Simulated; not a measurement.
**ThCN (P-3m1): how the settings move a calculation**

Question: which choices in the input matter for ThCN (P-3m1)?

Program: an electronic-structure code. Level of theory: reference: DFT PBE, scalar-relativistic, plane waves, PAW. These are calculated values, not measurements.

7 further runs of the same task are left out: 1 that didn't finish, 6 set aside as unsound or not needed.

### Step 1. The starting structure

Symmetry: C2/m, No. 12, monoclinic system. The conventional cell has a = 6.942 Å, b = 4.007 Å, c = 7.408 Å, α = 90.00°, β = 90.09°, γ = 90.00°. Around C (site symmetry m) lie 1 C at 1.26 Å. N (site symmetry m) is surrounded by 4 Th at 2.36 to 2.38 Å. Around Th (site symmetry m) lie 4 N at 2.36 to 2.38 Å.

Cell or atoms stand a little off a more symmetric structure (P-3m1 at a tolerance of 0.3 Å), so results at this geometry aren't those of that ideal crystal.

Coordinates:

```
CELL_PARAMETERS angstrom
3.46892 -2.00351 0.11664
3.46892 2.00351 0.11664
-0.26068 0.00000 7.40363
ATOMIC_POSITIONS crystal
C 0.50069 0.50069 0.41481
C 0.49931 0.49931 0.58519
N 0.16644 0.16644 0.87914
N 0.83356 0.83356 0.12086
Th 0.83305 0.83305 0.80268
Th 0.16695 0.16695 0.19732
```

### Step 2. Baseline

input.yaml

```yaml
crystal:
  lattice:
    - [3.4689192693, -2.0035131808, 0.1166427913]
    - [3.4689192693, 2.0035131808, 0.1166427913]
    - [-0.2606773084, 0.0, 7.403627867]
  atoms:
    - { symbol: C, position: [0.5006855461, 0.5006855461, 0.4148123526] }
    - { symbol: C, position: [0.4993144539, 0.4993144539, 0.5851876474] }
    - { symbol: "N", position: [0.1664396557, 0.1664396557, 0.879144868] }
    - { symbol: "N", position: [0.8335603443, 0.8335603443, 0.120855132] }
    - { symbol: Th, position: [0.8330484575, 0.8330484575, 0.8026792679] }
    - { symbol: Th, position: [0.1669515425, 0.1669515425, 0.1973207321] }
basis:
  ecutwfc: 420
  ecutrho_ratio: 4
kpoints:
  mp_grid: { grid: [6, 6, 4] }
hamiltonian:
  xc: pbe
scf:
  occupations: { method: gaussian, width: 0.05 }
output:
  forces: true
  stress: true
  eigenvalues: true
relax:
  f_tol: 0.01
  max_steps: 40
  cell: { stress_tol: 0.1, fix: [volume] }
```

Run with:

```bash
$ dft run input.yaml --threads 8 --pin off --max-ram 12288MiB --backend cpu --events-out ev --progress --plain --runs-dir out
```

From the output:

```text
[...]
Basis set: ecut = 420 eV, 2041 PW (Γ), exchange–correlation on 54×54×100 points (8 copies of the dense FFT grid, shifted against one another)
[...]
k-points: 47 of 144
[...]
SCF iter   1: F=—  HF=-27742.813538 eV  |F-HF|=—  |Δ(HF+E_count)|=         —  Δρ=5.03e-3  dr2=2.37e-2  ethr=1.77e-3  ⟨swp⟩=5.4  Hψ=5960  notcnv=0
preconditioner: auto → Resta (q_TF=auto, 2.349 Å⁻¹)  ε∞=4.9  [insulator: Δε(μ)=2.045 eV  Ē_g=11.427 eV  σ=0.050 eV  W_gap=1.00  n_scr=22 (ndim 8)  ℏωp=22.6 eV  f_vac=0.004  D(μ)=0.00/eV (n_scr^D=0)  ε∞_Penn≈4.9]
SCF iter   2: F=—  HF=-27742.816081 eV  |F-HF|=—  |Δ(HF+E_count)|=   2.54e-3  Δρ=2.61e-3  dr2=3.69e-3  ethr=5.65e-5  ⟨swp⟩=2.0  Hψ=2418  notcnv=0  defer=74
[...]
relax step   1: F+E_penalty+E_count = -27742.81908976 eV  Δ(F+E_penalty+E_count) = +0.000e0 eV  max|allowed force component| = 9.007e-2 eV/Å  Δτ_max = 0.0000 Å  P = -0.150 GPa  Ω = 103.033 Å³  fix = [volume]  reactions: volume -0.150 GPa  (7 SCF iters, dr2 thr
[...]
relax step   2: F+E_penalty+E_count = -27742.81790764 eV  Δ(F+E_penalty+E_count) = +1.182e-3 eV  max|allowed force component| = 1.836e-1 eV/Å  Δτ_max = 0.0087 Å  P = +0.274 GPa  Ω = 103.033 Å³  energy of the carried Pulay correction = -3.050e-17 eV  fix = [vol
[...]
relax step   3: F+E_penalty+E_count = -27742.81924538 eV  Δ(F+E_penalty+E_count) = -1.556e-4 eV  max|allowed force component| = 1.158e-2 eV/Å  Δτ_max = 0.0020 Å  P = -0.013 GPa  Ω = 103.033 Å³  energy of the carried Pulay correction = +4.880e-15 eV  fix = [vol
[...]
relax step   4: F+E_penalty+E_count = -27742.81924642 eV  Δ(F+E_penalty+E_count) = -1.038e-6 eV  max|allowed force component| = 4.654e-4 eV/Å  Δτ_max = 0.0001 Å  P = -0.005 GPa  Ω = 103.033 Å³  energy of the carried Pulay correction = +5.856e-15 eV  fix = [vol
[...]
SCF iter   3: F=—  HF=-27742.819218 eV  |F-HF|=—  |Δ(HF+E_count)|=   1.74e-9  Δρ=8.13e-7  dr2=4.01e-10  ethr=5.19e-12  ⟨swp⟩=2.0  Hψ=1736  notcnv=0
SCF iter   4: F=-27742.819218 eV  HF=-27742.819218 eV  |F-HF|=1.75e-10  |Δ(HF+E_count)|=  2.22e-10  Δρ=4.64e-7  dr2=2.37e-10  ethr=1.00e-12  ⟨swp⟩=9.7  Hψ=5895  notcnv=0
[...]
relax step   5: F+E_penalty+E_count = -27742.81921754 eV  Δ(F+E_penalty+E_count) = +2.889e-5 eV  max|allowed force component| = 4.277e-4 eV/Å  Δτ_max = 0.0000 Å  P = -0.005 GPa  Ω = 103.033 Å³  fix = [volume]  reactions: volume -0.005 GPa  stress off target by
[...]
SCF converged after 4 iterations
Free energy (F): -27742.819218 eV
[...]
E sigma→0 (E₀):  -27742.819218 eV
Fermi energy:    11.772740 eV
[...]
  P = ⅓ Tr σ = -0.0049 GPa (-0.049 kbar)
[...]
--- Relaxed structure (4 steps of the walk, 3 accepted, 1 SCFs on fresh bases) ---
[...]
```

Wall time 6.6 s (8 threads of Arm Neoverse V1, shared host); peak memory 0.59 GiB.

### Step 3. Changing settings: scf.algorithm direct_min, mixing.algorithm broyden, mixing.beta 0.5

input.yaml

```yaml
crystal:
  lattice:
    - [3.467585522145, -2.002749427872, 0.1167598446711]
    - [3.467585522145, 2.002749427872, 0.1167598446711]
    - [-0.260517981565, 1.259209762776e-18, 7.409299930255]
  atoms:
    - { symbol: C, position: [0.5006473750292, 0.5006473750292, 0.4149561846708] }
    - { symbol: C, position: [0.4993526249708, 0.4993526249708, 0.5850438153292] }
    - { symbol: "N", position: [0.1664483616625, 0.1664483616625, 0.8792563080294] }
    - { symbol: "N", position: [0.8335516383375, 0.8335516383375, 0.1207436919706] }
    - { symbol: Th, position: [0.8330657327145, 0.8330657327145, 0.8029460884882] }
    - { symbol: Th, position: [0.1669342672855, 0.1669342672855, 0.1970539115118] }
basis:
  ecutwfc: 420
  ecutrho_ratio: 4
kpoints:
  mp_grid: { grid: [6, 6, 4] }
hamiltonian:
  xc: pbe
scf:
  occupations: { method: gaussian, width: 0.05 }
  algorithm: direct_min
  mixing: { algorithm: broyden, beta: 0.5 }
output:
  forces: true
  stress: true
  write_density: true
  write_potential: true
  elf: true
  volumetric_format: npy
```

Run with:

```bash
$ dft run input.yaml --threads 8 --pin off --max-ram 12288MiB --backend cpu --events-out ev --progress --plain --runs-dir out
```

Standard output, shortened:

```text
Warning: RAYON_NUM_THREADS=8 ignored (pool sized by the plan → 8); use --threads N
[...]
Pseudopotentials: kind: paw
Pseudopotential: C, paw, valence charge 4, recommended cutoff 420 eV (normal), C.paw
Pseudopotential: N, paw, valence charge 5, recommended cutoff 420 eV (normal), N.paw
Pseudopotential: Th, paw, valence charge 12, recommended cutoff 420 eV (normal), Th.paw
Functional definition: PBE
[...]
Crystal: 6 atoms, lattice volume = 103.033 Å³
Basis set: ecut = 420 eV, 2041 PW (Γ), exchange–correlation on 54×54×100 points (8 copies of the dense FFT grid, shifted against one another)
Bands: 27, of which v1, the nominal top of the filled ones, is band 21 counted from 1 (20 counted from 0)
Symmetry: 4 space group operations
Space group: C2/m (ITA 12), of the structure as read, at distance tolerance 4.7e-5 Å
k-points: 47 of 144
[...]
SCF iter   1: F=—  HF=-27742.805956 eV  |F-HF|=—  |Δ(HF+E_count)|=         —  Δρ=5.29e-3  dr2=2.54e-2  ethr=1.77e-3  ⟨swp⟩=6.1  Hψ=6540  notcnv=0
[...]
SCF iter   9: F=-27742.819218 eV  HF=-27742.819218 eV  |F-HF|=1.82e-9  |Δ(HF+E_count)|=   1.06e-8  Δρ=1.27e-6  dr2=2.04e-9  ethr=8.14e-12  ⟨swp⟩=5.1  Hψ=4089  notcnv=0
the search or the solves at the SCF's close seem to have found levels that the self-consistency loop had missed (the run counts 2). By its estimate they hold under 1e-12 electrons; where the run keeps them, the occupations were computed again with them
[...]
SCF converged after 9 iterations
Stability not checked: this state was not tested for a lower state beside it, because a direct minimisation reached the state, and no test of it is asked (direct_minimisation; see scf.lower_state_search)
Free energy (F): -27742.819218 eV
[...]
E sigma→0 (E₀):  -27742.819218 eV
Fermi energy:    11.772740 eV
[...]
--- Forces (eV/Å), atoms counted from 1 ---
  atom   1  C     -0.00008055    -0.00000000     0.00046729
  atom   2  C      0.00008055     0.00000000    -0.00046729
  atom   3  N      0.00009444     0.00000000     0.00006314
  atom   4  N     -0.00009444    -0.00000000    -0.00006314
  atom   5  Th     0.00013258     0.00000000    -0.00005780
  atom   6  Th    -0.00013258    -0.00000000     0.00005780
[...]
--- Stress (GPa, compression-positive) ---
       -0.004661       0.000000       0.000750
        0.000000      -0.004386       0.000000
        0.000750       0.000000      -0.005776
  P = ⅓ Tr σ = -0.0049 GPa (-0.049 kbar)
--- Band table (eV; the first three rows and the last of 47) ---
  k-point 0: bands = ["-27.1266", "-27.0338", "-6.6778", "-5.0071", "-5.0060", "-4.9555", "-4.7768", "-4.7759", "-2.8690", "-1.7011", "-0.4896", "5.3446", "7.5786", "7.5800", "7.8886", "7.8889", "7.9171", "8.6374", "8.9383", "8.9398", "10.0531", "13.2263", "13.2402", "13.2598", "14.0216", [...]
[...]
```

Run time: 5.9 s. Hardware: 8 threads of Arm Neoverse V1, shared host; peak memory 0.69 GiB.

Same state: the changed solver and mixing leaves the energy within 0.5 meV/atom.

### Step 4. Changing settings: ecutrho_ratio 9, xc_grid 3, eigensolver.kind davidson

input.yaml

```yaml
crystal:
  lattice:
    - [3.467585522145, -2.002749427872, 0.1167598446711]
    - [3.467585522145, 2.002749427872, 0.1167598446711]
    - [-0.260517981565, 1.259209762776e-18, 7.409299930255]
  atoms:
    - { symbol: C, position: [0.5006473750292, 0.5006473750292, 0.4149561846708] }
    - { symbol: C, position: [0.4993526249708, 0.4993526249708, 0.5850438153292] }
    - { symbol: "N", position: [0.1664483616625, 0.1664483616625, 0.8792563080294] }
    - { symbol: "N", position: [0.8335516383375, 0.8335516383375, 0.1207436919706] }
    - { symbol: Th, position: [0.8330657327145, 0.8330657327145, 0.8029460884882] }
    - { symbol: Th, position: [0.1669342672855, 0.1669342672855, 0.1970539115118] }
basis:
  ecutwfc: 420
  ecutrho_ratio: 9
  xc_grid: 3
kpoints:
  mp_grid: { grid: [6, 6, 4] }
hamiltonian:
  xc: pbe
scf:
  occupations: { method: gaussian, width: 0.05 }
  eigensolver: { kind: davidson }
output:
  forces: true
  stress: true
  write_density: true
  write_potential: true
  elf: true
  volumetric_format: npy
```

Run with:

```bash
$ dft run input.yaml --threads 8 --pin off --max-ram 12288MiB --backend cpu --events-out ev --progress --plain --runs-dir out
```

Standard output, shortened:

```text
Warning: RAYON_NUM_THREADS=8 ignored (pool sized by the plan → 8); use --threads N
[...]
[... 5 set-up lines as earlier in the session ...]
[...]
Crystal: 6 atoms, lattice volume = 103.033 Å³
Basis set: ecut = 420 eV, 2041 PW (Γ), exchange–correlation on 135×135×225 points (27 copies of the dense FFT grid, shifted against one another)
Bands: 27, of which v1, the nominal top of the filled ones, is band 21 counted from 1 (20 counted from 0)
[... 2 set-up lines as earlier in the session ...]
k-points: 47 of 144
[...]
the search or the solves at the SCF's close may have found levels that the self-consistency loop had missed (the run counts none). By its estimate they hold under 1e-12 electrons; where the run keeps them, the occupations were computed again with them
[...]
SCF converged after 8 iterations
Free energy (F): -27742.819247 eV
[...]
E sigma→0 (E₀):  -27742.819247 eV
Fermi energy:    11.772731 eV
[...]
--- Forces (eV/Å), atoms counted from 1 ---
  atom   1  C     -0.00008535    -0.00000000     0.00055061
  atom   2  C      0.00008535     0.00000000    -0.00055061
  atom   3  N      0.00009416     0.00000000     0.00006530
  atom   4  N     -0.00009416    -0.00000000    -0.00006530
  atom   5  Th     0.00013097     0.00000000    -0.00003857
  atom   6  Th    -0.00013097    -0.00000000     0.00003857
[...]
--- Stress (GPa, compression-positive) ---
       -0.004578       0.000000       0.000757
        0.000000      -0.004300       0.000000
        0.000756       0.000000      -0.005859
  P = ⅓ Tr σ = -0.0049 GPa (-0.049 kbar)
--- Band table (eV; the first three rows and the last of 47) ---
[... band rows left out ...]
[...]
```

Run time: 2.4 s. Hardware: 8 threads of Arm Neoverse V1, shared host; peak memory 0.78 GiB.

Changing the numerical grids and solver hardly moves the energy: 0.0 meV/atom.

### Step 5. Changed: occupations.width 0.2, accuracy medium

input.yaml

```yaml
crystal:
  lattice:
    - [3.467585522145, -2.002749427872, 0.1167598446711]
    - [3.467585522145, 2.002749427872, 0.1167598446711]
    - [-0.260517981565, 1.259209762776e-18, 7.409299930255]
  atoms:
    - { symbol: C, position: [0.5006473750292, 0.5006473750292, 0.4149561846708] }
    - { symbol: C, position: [0.4993526249708, 0.4993526249708, 0.5850438153292] }
    - { symbol: "N", position: [0.1664483616625, 0.1664483616625, 0.8792563080294] }
    - { symbol: "N", position: [0.8335516383375, 0.8335516383375, 0.1207436919706] }
    - { symbol: Th, position: [0.8330657327145, 0.8330657327145, 0.8029460884882] }
    - { symbol: Th, position: [0.1669342672855, 0.1669342672855, 0.1970539115118] }
basis:
  ecutwfc: 420
  ecutrho_ratio: 4
kpoints:
  mp_grid: { grid: [6, 6, 4] }
hamiltonian:
  xc: pbe
scf:
  occupations: { method: gaussian, width: 0.2 }
output:
  forces: true
  stress: true
accuracy: medium
```

Run with:

```bash
$ dft run input.yaml --threads 8 --pin off --max-ram 12288MiB --backend cpu --events-out ev --progress --plain --runs-dir out
```

Standard output, shortened:

```text
Warning: RAYON_NUM_THREADS=8 ignored (pool sized by the plan → 8); use --threads N
[...]
[... 5 set-up lines as earlier in the session ...]
[...]
Crystal: 6 atoms, lattice volume = 103.033 Å³
Basis set: ecut = 420 eV, 2041 PW (Γ), exchange–correlation on 54×54×100 points (8 copies of the dense FFT grid, shifted against one another)
Bands: 27, of which v1, the nominal top of the filled ones, is band 21 counted from 1 (20 counted from 0)
[... 2 set-up lines as earlier in the session ...]
k-points: 47 of 144
[...]
SCF iter   1: F=—  HF=-27742.813877 eV  |F-HF|=—  |Δ(HF+E_count)|=         —  Δρ=5.02e-3  dr2=2.34e-2  ethr=1.77e-3  ⟨swp⟩=4.5  Hψ=5696  notcnv=0
[...]
SCF iter   7: F=-27742.819218 eV  HF=-27742.819218 eV  |F-HF|=1.47e-8  |Δ(HF+E_count)|=   4.83e-7  Δρ=4.15e-6  dr2=2.36e-8  ethr=2.45e-10  ⟨swp⟩=5.3  Hψ=5014  notcnv=0
[...]
SCF converged after 7 iterations
Free energy (F): -27742.819218 eV
[...]
E sigma→0 (E₀):  -27742.819218 eV
Fermi energy:    11.773258 eV
[...]
--- Forces (eV/Å), atoms counted from 1 ---
  atom   1  C     -0.00008077    -0.00000000     0.00045379
  atom   2  C      0.00008077     0.00000000    -0.00045379
  atom   3  N      0.00009414     0.00000000     0.00007501
  atom   4  N     -0.00009414    -0.00000000    -0.00007501
  atom   5  Th     0.00013117     0.00000000    -0.00003342
  atom   6  Th    -0.00013117    -0.00000000     0.00003342
[...]
--- Stress (GPa, compression-positive) ---
       -0.004675       0.000000       0.000744
        0.000000      -0.004400       0.000000
        0.000744       0.000000      -0.005596
  P = ⅓ Tr σ = -0.0049 GPa (-0.049 kbar)
```

Wall time 1.2 s (8 threads of Arm Neoverse V1, shared host); peak memory 0.55 GiB.

The changed input (smearing) leaves the energy the same to the digits printed.

### Step 6. Comparison

```csv
run,ending,energy change,pressure (GPa),gap (eV),force (eV/Å),cycles,time
reference,converged,0,0.0,2.00,0.00,-,6.6 s
"1: scf.algorithm direct_min, mixing.algorithm broyden, mixing.beta 0.5",converged,0.0 meV/atom,0.0,2.00,0.00,9,5.9 s
"2: ecutrho_ratio 9, xc_grid 3, eigensolver.kind davidson",converged,0.0 meV/atom,0.0,2.00,0.00,8,2.4 s
"3: occupations.width 0.2, accuracy medium",converged,0.0 meV/atom (σ→0),0.0,2.00,0.00,7,1.2 s
```

Times don't compare one to one where runs were asked for different outputs or read a saved state (see the inputs); cycles may leave out searches for a lower state.

**Reading.** Of the converged runs whose energies compare with the reference's, none moves it noticeably. The gap of the reference lacks spin-orbit coupling, though the cell holds Th.

The gaps are Kohn-Sham values of a semilocal functional, not quasiparticle or optical gaps. Such gaps usually fall short of the measured ones.
